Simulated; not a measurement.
# SnO2: the effect of functional

The system is SnO2.

```
CELL_PARAMETERS angstrom
1.60624 0.92736 4.76837
-1.60624 0.92736 4.76837
0.00000 -1.85473 4.76837
ATOMIC_POSITIONS crystal
Sn 0.50000 0.50000 0.50000
O 0.76283 0.76283 0.76283
O 0.23717 0.23717 0.23717
```

Measurements of this composition are mostly on another form, of space group No. 136.

The cell isn't the ideal one: volume scaled by 0.98.

Alike in all runs:

* Program: an electronic-structure code
* Task: single point
* Potentials or basis: all-electron LAPW, scalar-relativistic
* Cutoff: 358 eV (chosen from the basis error)
* Basis error allowed: 0.002 eV/atom
* k mesh: 10 × 10 × 10
* Occupations: fermi-dirac, width 0.05 eV
* Spin: no spin polarisation

```csv
functional,gap on the mesh (eV),pressure (GPa),largest force (eV/Å)
LDA,?,?,?
PBEsol,2.00,-2.4,0.19
r2SCAN,2.58,-4.3,0.42
```

Task: What does the run with functional LDA give?

Result: gap on the mesh 1.90 eV; pressure -6.5 GPa; largest force 0.47 eV/Å.

Caveats: spin-orbit coupling is left out, which moves the levels of the heavy elements.

A k mesh can miss the band edges.

Wall time of the runs with 3 atoms in the input: LDA single point, 26 s; PBEsol single point, 28 s; r2SCAN single point, 32 s. They ran on 2 threads of Arm Neoverse V1. Each time covers all that its run computed. The hosts were shared, so the times are rough. The program was a development build.
